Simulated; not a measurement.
# Debugging a calculation of Ta₂Si

The input below was meant for crystalline Ta₂Si, with PBEsol, plane waves and PAW.

```yaml
crystal:
  lattice:
    - [-3.0877629443, 3.0877629443, 2.5236412193]
    - [3.0877629443, -3.0877629443, 2.5236412193]
    - [3.0877629443, 3.0877629443, -2.5236412193]
  atoms:
    - { symbol: Ta, position: [0.66359321, 0.83640679, 0.5] }
    - { symbol: Ta, position: [0.83640679, 0.33640679, 0.17281358] }
    - { symbol: Ta, position: [0.33640679, 0.16359321, 0.5] }
    - { symbol: Ta, position: [0.16359321, 0.66359321, 0.82718642] }
    - { symbol: Si, position: [0.25, 0.25, 0.0] }
    - { symbol: Si, position: [0.75, 0.75, 0.0] }
basis:
  ecutwfc: 420
kpoints:
  mp_grid: { grid: [10, 10, 10] }
hamiltonian:
  xc: pbesol
scf:
  occupations: { method: gaussian, width: 0.1 }
output:
  forces: true
  stress: true
  eigenvalues: true
magnetization:
  spin_orbit: true
```

Command:

```bash
dft run input.yaml --threads 1 --pin off --max-ram 2560MiB --backend cpu --events-out ev --progress --plain --runs-dir out
```

Output, shortened:

```text
Error: inconsistent input (magnetization.spin_orbit, magnetization.noncollinear): true requires noncollinear: true — spin–orbit coupling acts on 2-spinor wavefunctions; set both flags
```

Task: What is the cause?
A. A total moment locked at a wrong value
B. Spin-orbit coupling without non-collinear spin
C. A key that the program doesn't know
D. An unconverged density accepted at the iteration limit
E. No spin polarisation on a magnet

Result: B. The coupling acts on two-component spinors. The cure is the spin-orbit key removed, as no coupling was intended (to keep it, non-collinear spin must be switched on).

The change to the input:

```diff
-magnetization:
-  spin_orbit: true
```

With the mended input the run converges and gives a pressure of -3.11 GPa, a largest force of 0.060 eV/Å, no gap.

The mended run took 40 s on 1 thread of Intel(R) Xeon(R) Processor @ 2.50GHz (Skylake/Cascade Lake) (shared host), peak memory 0.54 GiB.